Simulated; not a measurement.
# LaBr (R-3m): zero-pressure volume and bulk modulus with PBE + D4

The task here is to estimate one member of a computed series from the others.

Computed with an electronic-structure code (DFT PBE + D4, scalar-relativistic, plane waves, PAW, unless a step's input says otherwise).

2 further runs of the same task are left out: 2 set aside as unsound or not needed.

### The structure to begin with

The structure is trigonal, space group R-3m (No. 166). Conventional cell: a = 4.110 Å, b = 4.110 Å, c = 32.254 Å, α = 90.00°, β = 90.00°, γ = 120.00°. Br (site symmetry 3m) has 3 La at 3.07 Å as nearest neighbours. La (site symmetry 3m) has 3 Br at 3.07 Å as nearest neighbours.

Coordinates:

```
Br La
1.0
     2.05481    1.18634   10.75120
    -2.05481    1.18634   10.75120
     0.00000   -2.37269   10.75120
Br La
2 2
Cartesian
  0.0000 0.0000 19.5628
  0.0000 0.0000 12.6908
  0.0000 0.0000 28.3615
  0.0000 0.0000 3.8921
```

An earlier run at PBE left this cell at 39.312 Å³/atom and 0.01 GPa (6×6×6 mesh), metallic.

Set-up of the first run:

File input.yaml:

```yaml
crystal:
  lattice:
    - [2.0548064534, 1.186343059, 10.7512035496]
    - [-2.0548064534, 1.186343059, 10.7512035496]
    - [0.0, -2.372686118, 10.7512035496]
  atoms:
    - { symbol: Br, position: [0.6065316197, 0.6065316197, 0.6065316197] }
    - { symbol: Br, position: [0.3934683803, 0.3934683803, 0.3934683803] }
    - { symbol: La, position: [0.8793284283, 0.8793284283, 0.8793284283] }
    - { symbol: La, position: [0.1206715717, 0.1206715717, 0.1206715717] }
basis:
  ecutwfc: 420
  ecutrho_ratio: 4
kpoints:
  mp_grid: { grid: [6, 6, 6] }
hamiltonian:
  xc: pbe
  dispersion: d4
scf:
  occupations: { method: gaussian, width: 0.05 }
output:
  forces: true
  stress: true
  eigenvalues: true
relax:
  f_tol: 0.02
  max_steps: 40
  cell: { stress_tol: 0.2, fix: [volume] }
```

Command:

```bash
> dft run input.yaml --threads 4 --pin off --max-ram 6144MiB --backend cpu --events-out ev --progress --plain --runs-dir out
```

Among the steps run: At the given cell; Stepping to 39.051 Å³/atom; Stepping to 36.045 Å³/atom; Stepping to 33.769 Å³/atom; Stepping to 35.072 Å³/atom; Stepping to 35.011 Å³/atom; Volume × 0.98 of the new zero; Volume × 1.02 of the new zero; Volume × 0.96 of the new zero; Volume × 1.04 of the new zero.

One table of the session follows, with a row left open; its other results are not shown here.

It belongs to the step «Energy and pressure against volume». 

| volume (Å³/atom) | energy (meV/atom) | pressure (GPa) |
| --- | --- | --- |
| 33.610 | 3.84 | 0.94 |
| 34.310 | 0.91 | 0.44 |
| 35.011 | 0.00 | 0.01 |
| 35.711 | ? | ? |
| 36.411 | 2.90 | -0.59 |

Estimate the missing values for volume (Å³/atom) = 35.711.

Worked estimate for «energy (meV/atom)». A straight line through the neighbours (35.011, 0.00) and (36.411, 2.90) gives 0.00 + (2.90 − 0.00) × (35.711 − 35.011) / (36.411 − 35.011) = 1.45; a parabola fitted to 3 rows on both sides gives 0.66.

As computed: energy (meV/atom): 0.79; pressure (GPa): -0.33. In «energy (meV/atom)» the line misses by +0.66 and the parabola by -0.13.

Run times: 11 of the runs behind this (inputs of 4 atoms) needed 19 to 41 s of wall time each (median 26 s), on 4 threads of Intel Xeon at 2.5 GHz (Skylake/Cascade Lake). Among them: PBE fixed-volume relaxation, 41 s. The hosts were shared, and the program was a development build.
